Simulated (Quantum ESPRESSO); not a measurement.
## P2Ru under changes of volume

One of the cells (14.424 Å³/atom); the others are scaled copies at fixed shape and fractional positions:

```
Ru P
1.0
     5.11690    0.00000    0.00000
     0.00000    5.89150    0.00000
     0.00000    0.00000    2.87090
Ru P
2 4
Direct
  0.50000 0.50000 0.50000
  0.00000 0.00000 0.00000
  0.33830 0.87270 0.50000
  0.66170 0.12730 0.50000
  0.83830 0.62730 0.00000
  0.16170 0.37270 0.00000
```

| Property | Result |
| --- | --- |
| Program | Quantum ESPRESSO 7.5 |
| Functional | LDA |
| Potentials or basis | GBRV 1.5 LDA |
| Cutoff | 612 eV |
| Density cutoff | 4898 eV |
| k mesh | 5 × 5 × 9 |
| Occupations | fermi-dirac, width 0.05 eV |
| Spin | no spin polarisation |

```csv
volume (Å³/atom),energy over the lowest point (meV/atom),pressure (GPa),gap on the mesh (eV)
13.559,14.14,9.1,0.63
13.847,2.57,3.8,0.63
14.136,0.00,-1.0,0.64
14.424,5.49,-5.2,0.64
14.713,?,?,?
15.001,37.20,-12.3,0.61
15.290,61.94,-15.3,0.60
```

Problem. What does the run at 14.713 Å³/atom give?

Solution. Energy over the lowest point 18.15 meV/atom; pressure -8.9 GPa; gap on the mesh 0.63 eV.

Worked out: A Birch-Murnaghan fit of order 3 (a polynomial in V^(-2/3)) to the other rows has its minimum at 14.08 Å³/atom with B0 = V·E''(V) = 223 GPa and B' = 4.7 at fixed shape and positions, which overstates the stiffness. It gives 18.18 meV/atom at 14.713 Å³/atom, against the run's 18.15, and -dE/dV = -8.9 GPa, against -8.9. A parabola through the other rows of the gap, of slope -0.527 eV per unit of ln V there, gives 0.63 eV, against the run's 0.63.

Energies are extrapolated to zero smearing.

Caveats: an odd mesh through Γ misses points on the zone boundary, where band edges often lie. Spin-orbit coupling on Ru is left out.

Run times: 7 timed runs behind this (LDA single point; inputs of 6 atoms) needed 62 to 70 s of wall time each (median 65 s), on 2 MPI ranks of Arm Neoverse V1. Launch command: `OMP_NUM_THREADS=1 mpirun -n 2 pw.x -nk 2 -in pw.in > pw.out`. The hosts were shared, so the times are rough.
